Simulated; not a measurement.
Crystal: LaNiC2.

```
La Ni C
1.0
     3.99680    0.00000    0.00000
     0.00000    2.26940    3.05973
     0.00000   -2.26940    3.05973
La Ni C
1 1 2
Direct
  0.00000 0.00054 0.00054
  0.50000 0.61158 0.61158
  0.50000 0.15180 0.45108
  0.50000 0.45108 0.15180
```

The cell is a database's computed one.

```yaml
Program: an electronic-structure code
Task: relaxation of cell and atoms
Functional: PBEsol
Dispersion: D3(BJ)
Potentials_or_basis: built-in PAW
Cutoff: "420 eV (not typed: the program's choice for these potentials)"
k_mesh: 7 × 7 × 7
Occupations: fermi-dirac, width 0.05 eV
Spin: collinear spin, ferromagnetic start
Starting_moments: "[0.0, 1.0, 0.0, 0.0] μB"
```

At the start: volume 13.88 Å³/atom.

Problem. Where does the relaxation end?

Solution. It ends after 9 steps and the volume is 13.12 Å³/atom (-5.4 %); space group Amm2 (No. 38, to 0.05 Å); moment 0.00 μB per cell.

Step by step:
| step | energy change (eV) | largest force (eV/Å) | volume (Å³) |
| --- | --- | --- | --- |
| 1 | 0.0000 | 0.2364 | 55.51 |
| 2 | -0.0614 | 0.2592 | 51.76 |
| 3 | -0.0768 | 0.1780 | 52.74 |
| 4 | -0.0795 | 0.0477 | 52.56 |
| 5 | -0.0797 | 0.0213 | 52.53 |
| 6 | -0.0797 | 0.0014 | 52.53 |
| 7 | -0.0766 | 0.0020 | 52.53 |
| 8 | -0.0766 | 0.0002 | 52.50 |
| 9 | -0.0766 | 0.0002 | 52.50 |

Final structure:
```
La Ni C
1.0
     3.89147    0.00000    0.00000
     0.00000    2.25115    2.99641
     0.00000   -2.25115    2.99641
La Ni C
1 1 2
Direct
  0.00000 0.00094 0.00094
  0.50000 0.61087 0.61087
  0.50000 0.15000 0.45320
  0.50000 0.45320 0.15000
```

Caveat: the plane-wave basis is chosen anew once the cell has moved, so the energies of steps on either side of that aren't comparable; pairwise dispersion overbinds metals, which lowers pressure and volume; the PAW data sets come from PBE, with cores solved anew for the run's functional, which leaves a small shift of forces and pressure; the starting moments weren't kept.

Cost: the PBEsol+D3(BJ) cell relaxation behind this (4 atoms in its input) took 65 s on 2 threads of AMD EPYC 9R14 (Zen 4), with a peak memory of 0.6 GiB. The command was `dft run input.yaml --threads 2 --pin off --max-ram 5632MiB --backend cpu --events-out ev --progress --plain --runs-dir out`. The host was shared, and the program was a development build.
